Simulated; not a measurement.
## CsAu under compression and expansion

```cif
data_structure
_symmetry_space_group_name_H-M 'Pm-3m'
_symmetry_Int_Tables_number 221
_cell_length_a 4.2829
_cell_length_b 4.2829
_cell_length_c 4.2829
_cell_angle_alpha 90.000
_cell_angle_beta 90.000
_cell_angle_gamma 90.000
_cell_volume 78.56
loop_
_atom_site_label
_atom_site_type_symbol
_atom_site_symmetry_multiplicity
_atom_site_Wyckoff_symbol
_atom_site_fract_x
_atom_site_fract_y
_atom_site_fract_z
_atom_site_occupancy
Cs1 Cs 1 a 0.00000 0.00000 0.00000 1
Au1 Au 1 b 0.50000 0.50000 0.50000 1
```

The runs use the primitive cell with vectors (4.283, 0.000, 0.000), (0.000, 4.283, 0.000), (0.000, 0.000, 4.283) Å, to which the k mesh refers.

The cell is the one relaxed in the Materials Project (mp-2667), not relaxed further here; entries there can be hypothetical.

Spin–orbit coupling is left out, though it moves levels of the heavy atoms by tenths of an eV or more.

All numbers are computed: DFT, LDA, all-electron LAPW, scalar-relativistic; DFT, LDA, PAW with the program's default frozen-core files, scalar-relativistic.

For LAPW: a Γ-centred 7×7×7 k mesh, Fermi–Dirac smearing of 0.02 eV, basis error target 1 meV/atom, no spin polarisation. PAW takes a cutoff of 420 eV at this cell (files made with PBE, cores remade for this functional). The runs share mesh, smearing and spin set-up. Plane-wave (PAW) pressures include the program's estimate of the Pulay term.

The cell above is scaled evenly, with fractional coordinates and shape held.

| V/V(cell) | V (Å³/atom) | P, LAPW (GPa) | P, PAW (GPa) | gap on the k mesh, LAPW (eV) |
| --- | --- | --- | --- | --- |
| 0.9405 | 36.943 | -1.74 | -1.74 | 1.63 |
| 0.9800 | 38.494 | -2.15 | -2.15 | 1.62 |
| 1.0000 | 39.280 | -2.31 | -2.31 | 1.62 |
| 1.0200 | 40.065 | -2.44 | -2.44 | 1.61 |
| 1.0600 | 41.637 | -2.65 | -2.65 | 1.61 |

Time and hardware: 10 timed runs behind this (inputs of 2 atoms) needed 3.1 to 13 s of wall time each (median 4.5 s), on one thread (processor not recorded). The program was a development build.
